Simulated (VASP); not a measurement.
## TiS$_{2}$ (strained measured structure), PBE single-point calculation: the unnamed code's output and VASP's

```cif
data_structure
_symmetry_space_group_name_H-M 'P 1'
_symmetry_Int_Tables_number 1
_cell_length_a 3.3194
_cell_length_b 3.3194
_cell_length_c 5.7410
_cell_angle_alpha 89.828
_cell_angle_beta 89.828
_cell_angle_gamma 59.994
_cell_volume 54.78
loop_
_atom_site_label
_atom_site_type_symbol
_atom_site_fract_x
_atom_site_fract_y
_atom_site_fract_z
_atom_site_occupancy
Ti1 Ti 0.00000 0.00000 0.00000 1
S1 S 0.66594 0.66594 0.25103 1
S2 S 0.33406 0.33406 0.74897 1
```

The unnamed code printed

```
SCF 1 converged in 6 iterations: F = -4307.615202 eV  dr2 = 3.56e-9
  greatest PAW one-centre occupation: 0.999 electrons in one spin orbital (limit 2), on the Ti atom at site 0 (counted from 0), in its partial waves of l = 0
NSCF: frozen V_eff on 7 k-points
SCF converged after 6 iterations
Free energy (F): -4307.615202 eV
Harris-Foulkes:  -4307.615202 eV  (|F-HF|=1.73e-11)
Internal energy: -4307.614703 eV  (E = F + TS)
E sigma→0 (E₀):  -4307.614953 eV
Entropy (-TS):   -0.000499 eV (-0.166 meV/atom)
Fermi energy:    8.377407 eV
--- Per-component energies (eV) ---
  E_band       = -200.212866
  E_kinetic    = 487.939545
  E_local      = -1563.445335  (includes V_loc(G=0)·N_el)
  E_nonlocal   = 62.961745
  E_hartree    = 645.179723
  E_xc         = -293.382061
  E_vxc        = -299.081536  (∫ρ·V_xc dr)
  E_paw        = -2247.097832  (= ΣΔE_a)
  E_vpaw       = -178.944757  (= ΣTr[D̂ρ^β])
  E_aug_tail   = 0.000132  (compensation charges beyond the density's cutoff)
  E_ewald      = -1399.770622
  E_smearing   = -0.000499  (= −TS)
  E_closure    = 0.000000  (closes the sum)
  Σ components = -4307.615202   (vs F -4307.615202, Δ=0.00e0)
--- Forces (eV/Å), atoms counted from 1 ---
  atom   1  Ti     0.00000000     0.00000000     0.00000000
  atom   2  S     -0.01114465     0.00000000     0.12128576
  atom   3  S      0.01114465     0.00000000    -0.12128576
  max |Σ_I F_I| component: 1.39e-17 eV/Å
--- Stress (GPa, compression-positive) ---
        5.959859       0.000000       0.090834
        0.000000       5.933674       0.000000
        0.090834       0.000000       3.387121
  P = ⅓ Tr σ = 5.0936 GPa (50.936 kbar)
--- Band table (eV; the first three rows and the last of 164) ---
  k-point 0: bands = ["-49.0262", "-25.2793", "-25.2139", "-25.2135", "-5.5870", "-3.8812", "2.8122", "5.7387", "5.7426", "8.2454", "8.6798", "8.6844", "9.0106", "9.0124", "9.2421", "12.0670"]
  k-point 1: bands = ["-49.0262", "-25.2794", "-25.2139", "-25.2135", "-5.4379", "-4.1439", "3.3877", "5.7592", "5.7614", "7.0324", "8.5947", "8.5967", "9.0029", "9.0047", "9.7659", "12.2143"]
  k-point 2: bands = ["-49.0262", "-25.2795", "-25.2139", "-25.2134", "-5.2060", "-4.4811", "4.3542", "5.7410", "5.7804", "5.7808", "8.5099", "8.5182", "8.9940", "8.9956", "9.9841", "12.3584"]
  k-point 163: bands = ["-49.0087", "-25.3864", "-25.2531", "-25.2434", "-3.8666", "-3.4392", "2.8537", "3.7377", "5.4078", "5.6064", "7.0508", "7.2974", "8.2456", "10.1894", "10.6340", "11.9845"]
```

Datasets and cutoffs are each program's own. VASP's cell holds 24 valence electrons and the unnamed code's 24. The unnamed code's stress includes a Pulay correction; VASP's doesn't.

**Question.** What does VASP give for the same cell and level of theory?

**Answer.** gap between bands v and c -0.44 eV (bands overlap: a metal); least direct gap 0.32 eV; pressure 5.0 GPa; largest force 0.13 eV/Å.

From OUTCAR

```
k-points           NKPTS =    164   k-points in BZ     NKDIM =    164   number of bands    NBANDS=     19

   NELECT =      24.0000    total number of electrons

   dimension x,y,z NGX =    28 NGY =   28 NGZ =   48
   dimension x,y,z NGXF=    56 NGYF=   56 NGZF=   96

  energy-cutoff  :      520.00
  volume of cell :       54.78
      direct lattice vectors                 reciprocal lattice vectors
     2.868775977 -1.659539611  0.184865027     0.173608303 -0.301288379  0.010584323
     2.868775977  1.659539611  0.184865027     0.173608303  0.301288379  0.010584323
    -0.349359712  0.000000000  5.730338073    -0.011201470  0.000000000  0.173826857

 k-points in reciprocal lattice and weights: KPOINTS created by Atomic Simulation Env
   0.00000000  0.00000000  0.00000000       0.002
   0.08333333 -0.00000000  0.00000000       0.007
   0.16666667 -0.00000000  0.00000000       0.007
   0.25000000 -0.00000000 -0.00000000       0.007
   0.33333333 -0.00000000 -0.00000000       0.007
   0.41666667 -0.00000000 -0.00000000       0.007
   0.50000000 -0.00000000 -0.00000000       0.003
   0.08333333  0.08333333  0.00000000       0.003
   ...

 E-fermi :   5.8883

 k-point     1 :       0.0000    0.0000    0.0000
  band No.  band energies     occupation
      1     -51.5464      2.00000
      2     -27.7902      2.00000
      3     -27.7259      2.00000
      4     -27.7255      2.00000
      5      -8.0618      2.00000
      6      -6.3629      2.00000
      7       0.3222      2.00000
      8       3.2594      2.00000
      9       3.2633      2.00000
     10       5.7573      1.99714
     11       6.1963      0.00000
     12       6.2008      0.00000
     13       6.5239      0.00000
     14       6.5257      0.00000
     15       6.7525      0.00000
     16       9.5751      0.00000
     17       9.5797      0.00000
     18      12.3192      0.00000
     19      13.2348      0.00000

 k-point     2 :       0.0833   -0.0000    0.0000
  band No.  band energies     occupation
      1     -51.5452      2.00000
      2     -27.7878      2.00000
      3     -27.7374      2.00000
      4     -27.7282      2.00000
      5      -7.9712      2.00000
      6      -6.3377      2.00000
      7       0.4321      2.00000
      8       3.0665      2.00000
      9       3.2898      2.00000
     10       5.4057      2.00000
     11       5.7310      1.99923
     12       5.7894      1.98588
     13       6.6219      0.00000
     14       6.9569      0.00000
     15       7.0139      0.00000
     16       9.3870      0.00000
     17       9.5393      0.00000
     18      12.8317      0.00000
     19      13.5923      0.00000

 k-point     3 :       0.1667   -0.0000    0.0000
  band No.  band energies     occupation
      1     -51.5420      2.00000
      2     -27.7815      2.00000
      3     -27.7690      2.00000
      4     -27.7353      2.00000
      5      -7.7105      2.00000
      6      -6.2686      2.00000
      7       0.7503      2.00000
      8       2.6401      2.00000
      9       3.3577      2.00000
     10       4.1759      2.00000
     11       5.1958      2.00000
     12       5.6267      2.00000
     13       6.5057      0.00000
     14       7.3463      0.00000
     15       7.3661      0.00000
     16       9.2821      0.00000
     17       9.5153      0.00000
     18      13.6638      0.00000
     19      14.3256      0.00000

 k-point     4 :       0.2500   -0.0000   -0.0000
  band No.  band energies     occupation
      1     -51.5377      2.00000
      2     -27.8123      2.00000
      3     -27.7724      2.00000
      4     -27.7451      2.00000
      5      -7.3151      2.00000
      6      -6.1743      2.00000
      7       1.2362      2.00000
      8       2.1739      2.00000
      9       2.9438      2.00000
     10       3.4081      2.00000
     11       4.7960      2.00000
     12       5.0661      2.00000
     13       6.3483      0.00000
     14       7.5690      0.00000
     15       7.6481      0.00000
     16       9.5356      0.00000
     17       9.6142      0.00000
     18      13.7405      0.00000
     19      14.5418      0.00000

 k-point     5 :       0.3333   -0.0000   -0.0000
  band No.  band energies     occupation
      1     -51.5334      2.00000
      2     -27.8550      2.00000
      3     -27.7635      2.00000
      4     -27.7548      2.00000
      5      -6.8523      2.00000
      6      -6.0864      2.00000
      7       1.4498      2.00000
      8       1.8592      2.00000
      9       2.2208      2.00000
     10       3.3880      2.00000
     11       4.3174      2.00000
     12       4.5784      2.00000
     13       6.2115      0.00000
     14       7.6434      0.00000
     15       7.9291      0.00000
     16       9.7853      0.00000
     17       9.8282      0.00000
     18      13.3859      0.00000
     19      13.8184      0.00000

 ...

  Total        2.0058624      1.9966007      1.1561763      0.0000000      0.0000000      0.0291043
  in kB       58.6697631     58.3988685     33.8171694      0.0000000      0.0000000      0.8512745
  external PRESSURE =      50.2952670 kB  Pullay stress =       0.0000000 kB

 POSITION                                       TOTAL-FORCE (eV/Angst)
 -----------------------------------------------------------------------------------
      0.00000      0.00000      0.00000        -0.000000      0.000000      0.000000
      3.73317      0.00000      1.68471        -0.011370      0.000000      0.124890
      1.65503      0.00000      4.41536         0.011370      0.000000     -0.124890
 -----------------------------------------------------------------------------------
    total drift:                               -0.000000      0.000000      0.000000

  FREE ENERGIE OF THE ION-ELECTRON SYSTEM (eV)
  ---------------------------------------------------
  free  energy   TOTEN  =       -19.8797077984 eV

  energy  without entropy=      -19.8792040392  energy(sigma->0) =      -19.87945592
```

Timing: the PBE single point behind this (3 atoms in its input) needed 3.1 min of wall time on one MPI rank of Intel Xeon Platinum 8488C. Command: `mpirun -np 1 vasp_std`. The host was shared with other jobs, which can slow a run.
